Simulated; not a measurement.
**Ti2Pd: a short trajectory by PAW and LAPW**

Aim: follow Ti2Pd in time (30 steps of 3 fs at constant energy, with velocities drawn for 300 K) with PAW and LAPW. Both runs start alike, so that frozen cores can be judged against all electrons.

Program: an electronic-structure code. Level of theory: DFT PBE, scalar-relativistic. These are calculated values, not measurements.

## Step 1: The structure to begin with

The cell holds 3 atoms (PdTi2): a = 5.481 Å, b = 5.481 Å, c = 5.481 Å, α = 147.26°, β = 147.26°, γ = 46.98°.

Coordinates:

```
Ti Pd
1.0
    -1.54500    1.54500    5.02700
     1.54500   -1.54500    5.02700
     1.54500    1.54500   -5.02700
Ti Pd
2 1
Direct
  0.34000 0.34000 0.00000
  0.66000 0.66000 0.00000
  0.00000 0.00000 0.00000
```

The geometry is a database entry used as it stands. It may stem from high pressure or temperature, or be incomplete, so it serves as a test cell.

## Step 2: Frozen-core PAW

File input.yaml:

```yaml
crystal:
  lattice:
    - [-1.545, 1.545, 5.027]
    - [1.545, -1.545, 5.027]
    - [1.545, 1.545, -5.027]
  atoms:
    - { symbol: Ti, position: [0.34, 0.34, 0.0] }
    - { symbol: Ti, position: [0.66, 0.66, 0.0] }
    - { symbol: Pd, position: [0.0, 0.0, 0.0] }
kpoints:
  mp_grid: { grid: [6, 6, 8] }
scf:
  occupations: { method: fermi_dirac, width: 0.08 }
hamiltonian:
  xc: pbe
  pseudopotentials: { kind: paw }
output:
  forces: true
  stress: true
md:
  timestep: 3.0
  n_steps: 30
  ensemble: nve
  temperature: 300
  initial_velocities: maxwell_boltzmann
  seed: 230270
```

The run is started by

```console
dft run input.yaml --threads 2 --pin off --max-ram 6144MiB --backend cpu --events-out ev --progress --plain --runs-dir out
```

The log of the run, shortened:

```text
Warning: md: disabling space-group detection — thermal motion breaks the input geometry's symmetry, so no spatial operation reduces the k-mesh or symmetrises the density; time reversal is kept, so that k and −k are solved as one point where they differ and the mesh holds both, and exact [...]
Warning: output.stress: scf.convergence.dr2_threshold = 3e-9 eV (the default of an md: trajectory) is looser than the 3e-10 eV advised for a printed stress (1e-10 eV for each atom of the cell: 3). What an SCF threshold leaves in a stress goes as its square root, and in the free energy as [...]
Pseudopotentials: kind: paw
Pseudopotential: Ti, paw, valence charge 12, recommended cutoff 420 eV (normal)
Pseudopotential: Pd, paw, valence charge 18, recommended cutoff 420 eV (normal)
Functional definition: PBE
[...]
Crystal: 3 atoms, lattice volume = 47.998 Å³
Basis set: ecut = 420 eV, 957 PW (Γ), FFT grids on a1+a3, a2+a3, a3, exchange–correlation on 48×48×80 points (8 copies of the dense FFT grid, shifted against one another)
Bands: 26, of which v1, the nominal top of the filled ones, is band 21 counted from 1 (20 counted from 0)
Symmetry: 1 space group operations
k-points: 148 of 288 (time reversal used)
[...]
SCF iter   1: F=—  HF=-11973.521782 eV  |F-HF|=—  |Δ(HF+E_count)|=         —  Δρ=5.46e-3  dr2=3.46e-2  ethr=1.77e-3  ⟨swp⟩=3.9  Hψ=13101  notcnv=0
[...]
md step     0: t =     0.00 fs  T =   300.0 K  F+E_penalty+E_count = -11973.51928822 eV  E_kin = 0.077556 eV  conserved = -11973.44173222 eV  P_inst = 2.9169 GPa  (7 SCF iters)
[...]
md step     7: t =    21.00 fs  T =   229.8 K  F+E_penalty+E_count = -11973.50114246 eV  E_kin = 0.059405 eV  conserved = -11973.44173710 eV  P_inst = 2.9843 GPa  (3 SCF iters)
[...]
md step    14: t =    42.00 fs  T =   164.9 K  F+E_penalty+E_count = -11973.48438880 eV  E_kin = 0.042638 eV  conserved = -11973.44175060 eV  P_inst = 2.6437 GPa  (3 SCF iters)
[...]
md step    21: t =    63.00 fs  T =   117.9 K  F+E_penalty+E_count = -11973.47211550 eV  E_kin = 0.030474 eV  conserved = -11973.44164109 eV  P_inst = 2.4044 GPa  (3 SCF iters)
[...]
md step    28: t =    84.00 fs  T =   280.8 K  F+E_penalty+E_count = -11973.51443562 eV  E_kin = 0.072598 eV  conserved = -11973.44183765 eV  P_inst = 2.4237 GPa  (3 SCF iters)
md step    29: t =    87.00 fs  T =   294.3 K  F+E_penalty+E_count = -11973.51792566 eV  E_kin = 0.076076 eV  conserved = -11973.44184991 eV  P_inst = 2.4717 GPa  (3 SCF iters)
[...]
md step    30: t =    90.00 fs  T =   301.0 K  F+E_penalty+E_count = -11973.51965279 eV  E_kin = 0.077802 eV  conserved = -11973.44185105 eV  P_inst = 2.5315 GPa  (7 SCF iters)
SCF converged after 7 iterations
Free energy (F): -11973.519653 eV
[...]
E sigma→0 (E₀):  -11973.498279 eV
Entropy (-TS):   -0.042747 eV (-14.249 meV/atom)
Fermi energy:    16.167602 eV
[...]
--- Forces (eV/Å), atoms counted from 1 ---
  atom   1  Ti    -0.35397195     0.49845430     0.00404551
  atom   2  Ti     0.04515769    -0.44138410     0.02808041
  atom   3  Pd     0.30880888    -0.05706885    -0.03214680
[...]
--- Stress (GPa, compression-positive) ---
        2.468195       0.021568      -0.359668
        0.021568       2.586645       0.833468
       -0.359668       0.833468       1.760628
  P = ⅓ Tr σ = 2.2718 GPa (22.718 kbar)
--- MD trajectory: 30 steps, t = 0.0 → 90.0 fs ---
  final state: T = 301.0 K   F+E_penalty+E_count = -11973.51965279 eV   E_kin = 0.077802 eV
  conserved energy: peak-to-peak 2.193e-4 eV (7.309e-5 eV/atom) over 90.0 fs
```

Wall time 3 min (2 threads of Arm Neoverse V1, shared host); peak memory 0.57 GiB.

## Step 3: Frames and traces

One step in 3; energies are changes from step 0; msd is the mean square displacement from the start, the centre of mass held:

| time (fs) | T (K) | potential energy change (meV/atom) | total energy change (meV/atom) | pressure (GPa) | msd Ti (Å²) | msd Pd (Å²) |
| --- | --- | --- | --- | --- | --- | --- |
| 0.0 | 300 | 0.0 | 0.00 | 2.9 | 0.000 | 0.000 |
| 9.0 | 250 | 4.3 | 0.02 | 3.0 | 0.001 | 0.000 |
| 18.0 | 231 | 5.9 | 0.01 | 3.0 | 0.003 | 0.001 |
| 27.0 | 226 | 6.4 | -0.02 | 2.9 | 0.005 | 0.003 |
| 36.0 | 199 | 8.7 | -0.02 | 2.7 | 0.009 | 0.004 |
| 45.0 | 147 | 13.2 | 0.00 | 2.6 | 0.012 | 0.005 |
| 54.0 | 106 | 16.7 | 0.03 | 2.5 | 0.015 | 0.005 |
| 63.0 | 118 | 15.7 | 0.03 | 2.4 | 0.015 | 0.004 |
| 72.0 | 183 | 10.1 | 0.00 | 2.4 | 0.012 | 0.004 |
| 81.0 | 261 | 3.3 | -0.03 | 2.4 | 0.009 | 0.002 |
| 90.0 | 301 | -0.1 | -0.04 | 2.5 | 0.005 | 0.001 |

time (fs), T (K) and a bar:
```
      0.0        300 ##############################
      3.0        281 ###########################
      9.0        250 ######################
     12.0        240 #####################
     15.0        234 ####################
     21.0        230 ###################
     24.0        228 ###################
     27.0        226 ##################
     30.0        220 ##################
     36.0        199 ##############
     39.0        183 ############
     42.0        165 #########
     48.0        129 ####
     51.0        115 #
     54.0        106 
     60.0        107 
     63.0        118 ##
     66.0        135 ####
     69.0        157 ########
     75.0        211 ################
     78.0        237 ####################
     81.0        261 ########################
     87.0        294 #############################
     90.0        301 ##############################
```

## Step 4: Frames from the trajectory

Extended XYZ, with forces in eV/Å:

```xyz
3
Lattice="-1.545 1.545 5.027 1.545 -1.545 5.027 1.545 1.545 -5.027" Properties=species:S:1:pos:R:3:forces:R:3 pbc="T T T" time_fs=12.0 T=240 dE=0.0155
Ti    0.016    0.016    3.410   -0.022   -0.200   -0.715
Ti    0.032   -0.028    6.622   -0.187    0.253    0.836
Pd   -0.022    0.005    0.010    0.210   -0.053   -0.121
3
Lattice="-1.545 1.545 5.027 1.545 -1.545 5.027 1.545 1.545 -5.027" Properties=species:S:1:pos:R:3:forces:R:3 pbc="T T T" time_fs=24.0 T=228 dE=0.0185
Ti    0.032    0.027    3.381   -0.039   -0.355   -0.349
Ti    0.059   -0.048    6.632   -0.351    0.459    0.580
Pd   -0.041    0.010    0.018    0.390   -0.104   -0.231
3
Lattice="-1.545 1.545 5.027 1.545 -1.545 5.027 1.545 1.545 -5.027" Properties=species:S:1:pos:R:3:forces:R:3 pbc="T T T" time_fs=33.0 T=211 dE=0.0229
Ti    0.043    0.028    3.352   -0.055   -0.418    0.061
Ti    0.072   -0.056    6.651   -0.431    0.549    0.227
Pd   -0.052    0.012    0.023    0.486   -0.131   -0.288
3
Lattice="-1.545 1.545 5.027 1.545 -1.545 5.027 1.545 1.545 -5.027" Properties=species:S:1:pos:R:3:forces:R:3 pbc="T T T" time_fs=45.0 T=147 dE=0.0397
Ti    0.056    0.020    3.317   -0.105   -0.378    0.604
Ti    0.079   -0.051    6.681   -0.445    0.520   -0.291
Pd   -0.061    0.014    0.025    0.550   -0.142   -0.313
3
Lattice="-1.545 1.545 5.027 1.545 -1.545 5.027 1.545 1.545 -5.027" Properties=species:S:1:pos:R:3:forces:R:3 pbc="T T T" time_fs=57.0 T=103 dE=0.0510
Ti    0.066    0.000    3.298   -0.200   -0.158    0.917
Ti    0.074   -0.032    6.703   -0.350    0.287   -0.639
Pd   -0.063    0.014    0.024    0.550   -0.129   -0.278
3
Lattice="-1.545 1.545 5.027 1.545 -1.545 5.027 1.545 1.545 -5.027" Properties=species:S:1:pos:R:3:forces:R:3 pbc="T T T" time_fs=66.0 T=135 dE=0.0427
Ti    0.070   -0.017    3.301   -0.285    0.082    0.907
Ti    0.063   -0.012    6.708   -0.232    0.029   -0.682
Pd   -0.060    0.013    0.020    0.517   -0.111   -0.224
3
Lattice="-1.545 1.545 5.027 1.545 -1.545 5.027 1.545 1.545 -5.027" Properties=species:S:1:pos:R:3:forces:R:3 pbc="T T T" time_fs=78.0 T=237 dE=0.0161
Ti    0.068   -0.038    3.327   -0.363    0.368    0.568
Ti    0.043    0.015    6.698   -0.072   -0.283   -0.435
Pd   -0.050    0.011    0.013    0.435   -0.084   -0.133
3
Lattice="-1.545 1.545 5.027 1.545 -1.545 5.027 1.545 1.545 -5.027" Properties=species:S:1:pos:R:3:forces:R:3 pbc="T T T" time_fs=90.0 T=301 dE=-0.0004
Ti    0.055   -0.049    3.369   -0.354    0.498    0.004
Ti    0.020    0.034    6.675    0.045   -0.441    0.028
Pd   -0.034    0.007    0.004    0.309   -0.057   -0.032
```

## Step 5: Full-potential LAPW

input.yaml, as its differences from that of step 2:

```diff
@@ -15,3 +15,3 @@
   xc: pbe
-  pseudopotentials: { kind: paw }
+  pseudopotentials: { kind: all_electron, lapw: { basis_error: 0.001 } }
 output:
```

The run is started by

```console
dft run input.yaml --threads 2 --pin off --max-ram 6144MiB --backend cpu --events-out ev --progress --plain --runs-dir out
```

The log of the run, shortened:

```text
Warning: md: disabling space-group detection — thermal motion breaks the input geometry's symmetry, so no spatial operation reduces the k-mesh or symmetrises the density; time reversal is kept, so that k and −k are solved as one point where they differ and the mesh holds both, and exact [...]
LAPW: plane waves up to 8.538 Å⁻¹, error target 1.0e-3 eV per atom; small_component_spin mean_spin; Ti in spheres of 1.281 Å, 12 of its electrons in bands, Dirac shells []; Pd in spheres of 1.351 Å, 28 of its electrons in bands, Dirac shells []
[...]
Pseudopotentials: kind: all_electron
Pseudopotential: Ti, LAPW, valence charge 12, Koelling and Harmon's equation, gaussian nucleus
Pseudopotential: Pd, LAPW, valence charge 28, Koelling and Harmon's equation, gaussian nucleus
[... 1 set-up line as earlier in the session ...]
[...]
Crystal: 3 atoms, lattice volume = 47.998 Å³
Basis set: ecut = 277.7174266053889 eV, 525 PW (Γ), FFT grids on a1+a3, a2+a3, a3, exchange–correlation at level 2
Bands: 32, of which v1, the nominal top of the filled ones, is band 26 counted from 1 (25 counted from 0)
[... 1 set-up line as earlier in the session ...]
k-points: 148 of 288 (time reversal used)
[...]
SCF iter   1: F=—  HF=-183783.563897 eV  |F-HF|=—  |Δ(HF+E_count)|=         —  Δρ=2.02e-1  dr2=5.89e1  ethr=1.00e-1  ⟨swp⟩=2.1  Hψ=19280  notcnv=0
[...]
md step     0: t =     0.00 fs  T =   300.0 K  F+E_penalty+E_count = -183774.67730423 eV  E_kin = 0.077556 eV  conserved = -183774.59974824 eV  P_inst = 2.8872 GPa  (16 SCF iters)
[...]
md step     1: t =     3.00 fs  T =   280.8 K  F+E_penalty+E_count = -183774.67231224 eV  E_kin = 0.072596 eV  conserved = -183774.59971662 eV  P_inst = 2.9357 GPa  (11 SCF iters)
[...]
SCF iter   9: F=—  HF=-183774.667860 eV  |F-HF|=—  |Δ(HF+E_count)|=   1.75e-9  Δρ=2.55e-6  dr2=4.90e-9  ethr=5.13e-11  ⟨swp⟩=2.0  Hψ=14599  notcnv=0
```

## Step 6: The log goes on: 30 steps of 3.0 fs from 300 K, LAPW in place of PAW files

Output, continued, shortened:

```text
SCF iter  10: F=-183774.667860 eV  HF=-183774.667860 eV  |F-HF|=3.06e-9  |Δ(HF+E_count)|=   2.62e-9  Δρ=1.32e-6  dr2=2.56e-9  ethr=9.41e-12  ⟨swp⟩=2.6  Hψ=14742  notcnv=0
[...]
md step     2: t =     6.00 fs  T =   263.7 K  F+E_penalty+E_count = -183774.66786025 eV  E_kin = 0.068165 eV  conserved = -183774.59969568 eV  P_inst = 2.9728 GPa  (10 SCF iters)
[...]
md step     9: t =    27.00 fs  T =   224.9 K  F+E_penalty+E_count = -183774.65786934 eV  E_kin = 0.058141 eV  conserved = -183774.59979841 eV  P_inst = 2.8712 GPa  (10 SCF iters)
[...]
md step    16: t =    48.00 fs  T =   129.1 K  F+E_penalty+E_count = -183774.63301499 eV  E_kin = 0.033378 eV  conserved = -183774.59970690 eV  P_inst = 2.5282 GPa  (3 SCF iters)
[...]
NSCF: frozen V_eff on 148 k-points
[...]
SCF converged after 10 iterations
Free energy (F): -183774.677435 eV
[...]
E sigma→0 (E₀):  -183774.656064 eV
Entropy (-TS):   -0.042743 eV (-14.248 meV/atom)
Fermi energy:    16.984211 eV
[...]
--- Forces (eV/Å), atoms counted from 1 ---
  atom   1  Ti    -0.35366307     0.49798714     0.00616630
  atom   2  Ti     0.04505689    -0.44103187     0.02590212
  atom   3  Pd     0.30860691    -0.05695479    -0.03206486
[...]
--- Stress (GPa, compression-positive) ---
        2.438195       0.021921      -0.359605
        0.021921       2.556301       0.835316
       -0.359605       0.835316       1.728527
  P = ⅓ Tr σ = 2.2410 GPa (22.410 kbar)
--- Band table (eV; the first three rows and the last of 148) ---
[...]
--- MD trajectory: 30 steps, t = 0.0 → 90.0 fs ---
  final state: T = 300.3 K   F+E_penalty+E_count = -183774.67743525 eV   E_kin = 0.077639 eV
  conserved energy: peak-to-peak 2.175e-4 eV (7.250e-5 eV/atom) over 90.0 fs
```

Wall time 30 min (2 threads of Arm Neoverse V1, shared host); peak memory 0.97 GiB.

## Step 7: What the atoms did

The trajectory, every 3 steps (energies from step 0); msd is the mean square displacement from the start, the centre of mass held:

| time (fs) | T (K) | potential energy change (meV/atom) | total energy change (meV/atom) | pressure (GPa) | msd Ti (Å²) | msd Pd (Å²) |
| --- | --- | --- | --- | --- | --- | --- |
| 0.0 | 300 | 0.0 | 0.00 | 2.9 | 0.000 | 0.000 |
| 9.0 | 250 | 4.3 | 0.02 | 3.0 | 0.001 | 0.000 |
| 18.0 | 231 | 6.0 | 0.01 | 3.0 | 0.003 | 0.001 |
| 27.0 | 225 | 6.5 | -0.02 | 2.9 | 0.005 | 0.003 |
| 36.0 | 198 | 8.8 | -0.02 | 2.7 | 0.009 | 0.004 |
| 45.0 | 146 | 13.3 | 0.00 | 2.6 | 0.012 | 0.005 |
| 54.0 | 106 | 16.8 | 0.03 | 2.5 | 0.015 | 0.005 |
| 63.0 | 118 | 15.8 | 0.03 | 2.4 | 0.015 | 0.004 |
| 72.0 | 183 | 10.1 | 0.00 | 2.3 | 0.012 | 0.004 |
| 81.0 | 261 | 3.4 | -0.03 | 2.4 | 0.009 | 0.002 |
| 90.0 | 300 | 0.0 | -0.04 | 2.5 | 0.005 | 0.001 |

time (fs), T (K) and a bar:
```
      0.0        300 ##############################
      3.0        281 ###########################
      9.0        250 ######################
     12.0        240 #####################
     15.0        234 ####################
     21.0        229 ###################
     24.0        228 ###################
     27.0        225 ##################
     30.0        219 #################
     36.0        198 ##############
     39.0        182 ############
     42.0        164 #########
     48.0        129 ####
     51.0        115 #
     54.0        106 
     60.0        107 
     63.0        118 ##
     66.0        135 ####
     69.0        157 ########
     75.0        210 ################
     78.0        237 ####################
     81.0        261 ########################
     87.0        294 #############################
     90.0        300 ##############################
```

## Step 8: Summary of results

| quantity | value |
| --- | --- |
| PAW: length | 30 steps of 3 fs |
| PAW: temperature, first and last step | 300 and 301 K |
| PAW: temperature, second half | mean 180 K, from 103 to 301 K |
| PAW: potential energy, second half | +10 meV/atom from this run's first step |
| PAW: largest change of the total energy | 0.04 meV/atom |
| PAW: mean square displacement, second half | Ti 0.012, Pd 0.004 Å² |
| LAPW: length | 30 steps of 3 fs |
| LAPW: temperature, first and last step | 300 and 300 K |
| LAPW: temperature, second half | mean 180 K, from 103 to 300 K |
| LAPW: potential energy, second half | +10 meV/atom from this run's first step |
| LAPW: largest change of the total energy | 0.04 meV/atom |
| LAPW: mean square displacement, second half | Ti 0.012, Pd 0.004 Å² |

What this shows: The temperature starts at 300 K and averages 180 K in the second half, where it ranges from 103 to 301 K. The total energy strays from its start by at most 0.04 meV/atom, 0.2 % of the mean kinetic energy, which is good for a step of 3 fs. No atom gets farther than 0.14 Å from its start, with the drift of the whole removed, against a typical distance of 2.7 Å between sites at the start. From the same start the temperatures of the two runs stay within 0.9 K of each other. Averages from a run of 90 fs with 3 atoms are rough. LAPW took about 10 times as long as PAW (30 min against 3 min, on a shared host and with the outputs that each input asks for).
